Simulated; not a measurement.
**Bands of CuAgSe**

```
Cu Ag Se
1.0
     4.07000    0.00000    0.00000
     0.00000    4.10500    0.00000
     0.00000    0.00000    6.31000
Cu Ag Se
2 2 2
Direct
  0.00000 0.50000 0.10500
  0.50000 0.00000 0.89500
  0.50000 0.50000 0.44900
  0.00000 0.00000 0.55100
  0.50000 0.50000 0.87300
  0.00000 0.00000 0.12700
```

Atom numbers follow the list: Cu1, Cu2, Ag3, Ag4, Se5, Se6.

The geometry is COD entry 9008069, unchecked; take it as a test cell.

All numbers below come from DFT, PBE, all-electron LAPW, scalar-relativistic.

Sampling and basis: a Γ-centred 9×8×6 k mesh, Fermi–Dirac smearing of 0.05 eV, basis error target 1 meV/atom, no spin polarisation.

Points in fractions of the reciprocal vectors of this cell: Γ (0, 0, 0), X (0.5, 0, 0), S (0.5, 0.5, 0), Y (0, 0.5, 0), Z (0, 0, 0.5), U (0.5, 0, 0.5), R (0.5, 0.5, 0.5), T (0, 0.5, 0.5). The path joins them by straight lines in the order Γ–X–S–Y–Γ–Z–U–R–T; legs that retrace an earlier one aren't tabulated. Energies are in eV from the Fermi level.

Task: Metal or insulator at this level of theory?

Result: No gap opens: metallic or semimetallic.

Task: Tabulate bands 78 to 83, counted from the lowest band of the run, along the path.

Result: 
```json
{"k (1/Å)": "0.00", "point": "Γ", "band 78": "-1.97", "band 79": "-1.53", "band 80": "-0.75", "band 81": "-0.12", "band 82": "1.81", "band 83": "2.91"}
{"k (1/Å)": "0.19", "point": "", "band 78": "-2.05", "band 79": "-1.50", "band 80": "-1.03", "band 81": "0.06", "band 82": "1.89", "band 83": "3.02"}
{"k (1/Å)": "0.39", "point": "", "band 78": "-2.26", "band 79": "-1.46", "band 80": "-1.37", "band 81": "0.20", "band 82": "1.25", "band 83": "3.44"}
{"k (1/Å)": "0.58", "point": "", "band 78": "-2.55", "band 79": "-1.51", "band 80": "-1.44", "band 81": "0.14", "band 82": "0.45", "band 83": "3.19"}
{"k (1/Å)": "0.77", "point": "X", "band 78": "-2.85", "band 79": "-1.48", "band 80": "-1.48", "band 81": "0.09", "band 82": "0.09", "band 83": "3.04"}
{"k (1/Å)": "0.96", "point": "", "band 78": "-2.91", "band 79": "-1.03", "band 80": "-1.03", "band 81": "0.24", "band 82": "0.24", "band 83": "3.33"}
{"k (1/Å)": "1.15", "point": "", "band 78": "-2.72", "band 79": "-0.49", "band 80": "-0.49", "band 81": "0.31", "band 82": "0.31", "band 83": "3.45"}
{"k (1/Å)": "1.35", "point": "", "band 78": "-2.08", "band 79": "-0.12", "band 80": "-0.12", "band 81": "0.17", "band 82": "0.17", "band 83": "2.16"}
{"k (1/Å)": "1.54", "point": "S", "band 78": "-1.69", "band 79": "-0.40", "band 80": "-0.40", "band 81": "0.89", "band 82": "0.89", "band 83": "1.07"}
{"k (1/Å)": "1.73", "point": "", "band 78": "-1.71", "band 79": "-0.77", "band 80": "-0.77", "band 81": "0.71", "band 82": "0.71", "band 83": "2.17"}
{"k (1/Å)": "1.92", "point": "", "band 78": "-1.73", "band 79": "-1.26", "band 80": "-1.26", "band 81": "1.19", "band 82": "1.19", "band 83": "3.72"}
{"k (1/Å)": "2.12", "point": "", "band 78": "-1.97", "band 79": "-1.02", "band 80": "-1.02", "band 81": "1.62", "band 82": "1.62", "band 83": "3.86"}
{"k (1/Å)": "2.31", "point": "Y", "band 78": "-2.09", "band 79": "-0.72", "band 80": "-0.72", "band 81": "1.54", "band 82": "1.54", "band 83": "3.67"}
{"k (1/Å)": "2.50", "point": "", "band 78": "-1.41", "band 79": "-1.21", "band 80": "-0.21", "band 81": "1.16", "band 82": "1.57", "band 83": "3.72"}
{"k (1/Å)": "2.69", "point": "", "band 78": "-2.07", "band 79": "-0.54", "band 80": "-0.03", "band 81": "0.93", "band 82": "1.20", "band 83": "3.44"}
{"k (1/Å)": "2.88", "point": "", "band 78": "-2.44", "band 79": "-1.00", "band 80": "-0.07", "band 81": "0.00", "band 82": "1.93", "band 83": "2.48"}
{"k (1/Å)": "3.07", "point": "Γ", "band 78": "-1.97", "band 79": "-1.53", "band 80": "-0.75", "band 81": "-0.12", "band 82": "1.81", "band 83": "2.91"}
{"k (1/Å)": "3.20", "point": "", "band 78": "-1.99", "band 79": "-1.59", "band 80": "-0.59", "band 81": "-0.14", "band 82": "1.79", "band 83": "2.85"}
{"k (1/Å)": "3.32", "point": "", "band 78": "-2.05", "band 79": "-1.70", "band 80": "-0.21", "band 81": "-0.19", "band 82": "1.75", "band 83": "2.57"}
{"k (1/Å)": "3.45", "point": "", "band 78": "-2.11", "band 79": "-1.83", "band 80": "-0.26", "band 81": "0.31", "band 82": "1.64", "band 83": "2.00"}
{"k (1/Å)": "3.57", "point": "Z", "band 78": "-2.13", "band 79": "-1.95", "band 80": "-0.29", "band 81": "0.77", "band 82": "1.25", "band 83": "1.81"}
{"k (1/Å)": "3.77", "point": "", "band 78": "-2.18", "band 79": "-1.85", "band 80": "-0.42", "band 81": "0.85", "band 82": "1.57", "band 83": "2.01"}
{"k (1/Å)": "3.96", "point": "", "band 78": "-2.35", "band 79": "-1.74", "band 80": "-0.55", "band 81": "0.91", "band 82": "1.72", "band 83": "2.33"}
{"k (1/Å)": "4.15", "point": "", "band 78": "-2.60", "band 79": "-1.56", "band 80": "-0.75", "band 81": "0.81", "band 82": "0.83", "band 83": "2.72"}
{"k (1/Å)": "4.34", "point": "U", "band 78": "-2.88", "band 79": "-1.21", "band 80": "-1.21", "band 81": "0.66", "band 82": "0.66", "band 83": "3.41"}
{"k (1/Å)": "4.54", "point": "", "band 78": "-3.00", "band 79": "-0.62", "band 80": "-0.62", "band 81": "0.83", "band 82": "0.83", "band 83": "3.56"}
{"k (1/Å)": "4.73", "point": "", "band 78": "-2.88", "band 79": "-0.29", "band 80": "-0.29", "band 81": "1.46", "band 82": "1.46", "band 83": "2.84"}
{"k (1/Å)": "4.92", "point": "", "band 78": "-2.39", "band 79": "-0.77", "band 80": "-0.77", "band 81": "2.20", "band 82": "2.20", "band 83": "2.64"}
{"k (1/Å)": "5.11", "point": "R", "band 78": "-1.79", "band 79": "-1.43", "band 80": "-1.43", "band 81": "2.39", "band 82": "2.39", "band 83": "2.96"}
{"k (1/Å)": "5.30", "point": "", "band 78": "-2.01", "band 79": "-0.93", "band 80": "-0.93", "band 81": "2.37", "band 82": "2.37", "band 83": "2.41"}
{"k (1/Å)": "5.50", "point": "", "band 78": "-1.86", "band 79": "-0.40", "band 80": "-0.40", "band 81": "1.59", "band 82": "1.59", "band 83": "2.62"}
{"k (1/Å)": "5.69", "point": "", "band 78": "-1.32", "band 79": "-0.34", "band 80": "-0.34", "band 81": "0.89", "band 82": "0.89", "band 83": "3.49"}
{"k (1/Å)": "5.88", "point": "T", "band 78": "-0.82", "band 79": "-0.53", "band 80": "-0.53", "band 81": "0.48", "band 82": "0.48", "band 83": "4.06"}
```

Timing: the run behind this (6 atoms in its input) needed 3.8 min (wall time) on 2 threads (processor not recorded). The program was a development build.
